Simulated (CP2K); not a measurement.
## In2Au under changes of volume

One of the cells (22.907 Å³/atom); the others are scaled copies at fixed shape and fractional positions:

```
CELL_PARAMETERS angstrom
4.59761 0.00000 0.00000
2.29880 3.98165 0.00000
2.29880 1.32722 3.75393
ATOMIC_POSITIONS crystal
Au 0.00000 0.00000 0.00000
In 0.75000 0.75000 0.75000
In 0.25000 0.25000 0.25000
```

```yaml
Program: CP2K 2026.2
Functional: PBE
Potentials_or_basis: POTENTIAL_UZH Au GTH-PBE-q11, In GTH-PBE-q13; TZVP-MOLOPT-PBE-GTH basis
Density_cutoff: 6803 eV
k_mesh: 7 × 7 × 7
Occupations: fermi-dirac, width 0.05 eV
Spin: no spin polarisation
```

| volume (Å³/atom) | energy over the lowest point (meV/atom) | pressure (GPa) |
| --- | --- | --- |
| 21.532 | ? | ? |
| 21.990 | 95.75 | 11.3 |
| 22.448 | 66.96 | 9.1 |
| 22.907 | 43.94 | 7.3 |
| 23.365 | 25.44 | 5.8 |
| 23.823 | 10.84 | 4.3 |
| 24.281 | 0.00 | 3.1 |

What does the run at 21.532 Å³/atom give?

Energy over the lowest point 131.12 meV/atom; pressure 13.7 GPa.

Worked out: A Birch-Murnaghan fit of order 3 (a polynomial in V^(-2/3)) to the other rows has no minimum within the range. It gives 130.72 meV/atom at 21.532 Å³/atom, against the run's 131.12, and -dE/dV = 13.5 GPa, against 13.7.

Energies are extrapolated to zero smearing.

Caveats: with these potentials and basis sets, volumes of gold and of layered tellurides can stand 1.5 % and more from those of plane-wave programs; the basis of atomic orbitals isn't converged, which shifts pressures, moduli and gaps.

Run times: 7 timed runs behind this (PBE single point; inputs of 3 atoms) took 3.4 to 4.1 min of wall time each (median 3.6 min), on one thread of Arm Neoverse N1. Launch command: `OMP_NUM_THREADS=1 cp2k.psmp -i in2au_eos.inp -o in2au_eos.out`. The hosts were shared, so the times are rough.
